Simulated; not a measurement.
KBr (Fm-3m): gap, valleys and masses

```
K Br
1.0
     0.00000    3.18755    3.18755
     3.18755    0.00000    3.18755
     3.18755    3.18755    0.00000
K Br
1 1
Direct
  0.00000 0.00000 0.00000
  0.50000 0.50000 0.50000
```

Computed, not measured; unless marked otherwise by LDA, all-electron LAPW, scalar-relativistic. k mesh 6×6×6, fixed occupations, basis error target 1 meV/atom. The cell was relaxed by PAW under this functional, which moved its volume by -10 % from the database entry's. The structure is one entry of a database and needn't be the stable phase.

Extrema are searched on a 10×10×10 mesh and refined by Newton steps; masses come from band slopes 0.005 Å⁻¹ away, 1/m* = (1/ħ²) d²E/dk², negative for holes (the finite step makes the lightest masses up to about 3 % heavy). k is in units of the reciprocal vectors.

Q: Where are the band edges, and is the gap direct?

A: The valence maximum lies at Gamma (0.000, 0.000, 0.000) and the conduction minimum at Gamma (0.000, 0.000, 0.000), so the Kohn-Sham gap of 4.317 eV is direct.

Q: What are the electron masses at the edge?

A: The principal masses are 0.343, 0.343, 0.343 mₑ. One valley has a density-of-states mass (m₁m₂m₃)^(1/3) = 0.343; the direction-averaged conductivity mass 3/Σ(1/mᵢ) is 0.343 mₑ.

Q: Several bands lie at or near the hole edge, or its surface isn't an ellipsoid. What are the masses by direction?

A: 

| direction | branch from the edge | its level at the point (eV from the edge) | m*/mₑ |
| --- | --- | --- | --- |
| 100 | 1 | 0.000 | -3.21 |
| 100 | 2 | 0.000 | -3.21 |
| 100 | 3 | 0.000 | -0.456 |
| 110 | 1 | 0.000 | -3.21 |
| 110 | 2 | 0.000 | -1.94 |
| 110 | 3 | 0.000 | -0.503 |
| 111 | 1 | 0.000 | -2.24 |
| 111 | 2 | 0.000 | -2.24 |
| 111 | 3 | 0.000 | -0.521 |
| 11-2 | 1 | 0.000 | -2.64 |
| 11-2 | 2 | 0.000 | -2.27 |
| 11-2 | 3 | 0.000 | -0.502 |

Q: Along the Cartesian direction 11-2 the conduction slope is 0.111 eV·Å one step out. What is it four steps out, and what does that say?

A: 0.443 eV·Å, 3.992 times the first; a parabola would give 4, so the band is nearly parabolic here.

Q: What electronic dielectric constant and refractive index follow from the same bands (independent particles)?

A: ε∞ = (3.10, 3.10, 3.10), so n ≈ √ε∞ = 1.76 (mean over directions) well under the gap and the normal reflectivity is ((n − 1)/(n + 1))² = 0.076. Local fields, left out here, lower ε∞ by several per cent.

Q: What gap does PAW give in the same cell?

A: 4.316 eV, -1 meV from the LAPW value.

Q: Cells strained by ±0.5 % (all lengths, zz alone, equal engineering shears γ in yz, zx, xy; ions relaxed) give deformation potentials. How do the edge levels move, in eV per unit strain against the centre of the top valence set?

A: 

| point | k | side | bands | level (eV) | d/dlnV | d/dε_zz | d/dγ | split/ε_zz | split/γ |
| --- | --- | --- | --- | --- | --- | --- | --- | --- | --- |
| Gamma | 0.00 0.00 0.00 | valence | 3 | 0.000 | 0.00 | 0.00 | 0.00* | 1.02 | 3.63 |
| Gamma | 0.00 0.00 0.00 | conduction | 1 | 4.317 | -2.96 | -2.96 | 0.00* | – | – |
| X | -0.50 0.00 -0.50 | valence | 2 | -0.333 | 0.34 | -0.27 | 0.00* | 0.05 | 3.43 |
| X | -0.50 0.00 -0.50 | conduction | 1 | 5.419 | 1.67 | 1.20 | 0.00* | – | – |
| X | -0.50 -0.50 0.00 | valence | 2 | -0.333 | 0.34 | 1.54 | 0.00* | 0.00 | 3.43 |
| X | -0.50 -0.50 0.00 | conduction | 1 | 5.419 | 1.67 | 2.60 | 0.00* | – | – |
| L | -0.50 0.00 0.00 | valence | 2 | -0.451 | 1.08 | 1.08 | -0.96 | 0.25 | 3.35 |
| L | -0.50 0.00 0.00 | conduction | 1 | 6.464 | -2.07 | -2.07 | -0.23 | – | – |
| L | -0.50 -0.50 -0.50 | valence | 2 | -0.451 | 1.08 | 1.08 | 2.87 | 0.25 | 0.00 |
| L | -0.50 -0.50 -0.50 | conduction | 1 | 6.464 | -2.07 | -2.07 | 0.69 | – | – |

For the triplet at Γ the single level moves against the pair by 3bε_zz and by 3√3 d (γ/2), so b = -0.34 eV and d = -1.40 eV.

Sets with another level within 0.15 eV are left out, since it mixes in under strain; the reference set stays in any case. Entries marked * vanish by symmetry to first order; what they show is the residue of the finite step. These cells use a basis error target of 0.5 meV/atom.

Caveats: no spin-orbit coupling on heavy atoms; semilocal gaps are low, and what follows the gap (onsets, screening, light masses) shifts with it; without spin-orbit coupling, bands that meet at the valence top are not the light and heavy holes of experiment; the frozen-core PAW files of the compared runs were fitted under PBE, their cores solved anew for this functional.

Timing: 12 timed runs behind this (inputs of 2 atoms) needed 2.4 to 34 s of wall time each (median 7 s), on one thread of Arm Neoverse V1. Of these: LDA band structure, 34 s. Launch command: `dft run input.yaml --threads 1 --pin off --max-ram 3072MiB --backend cpu --events-out ev --progress --plain --runs-dir out`. The hosts were shared, so the times are rough. The program was a development build.
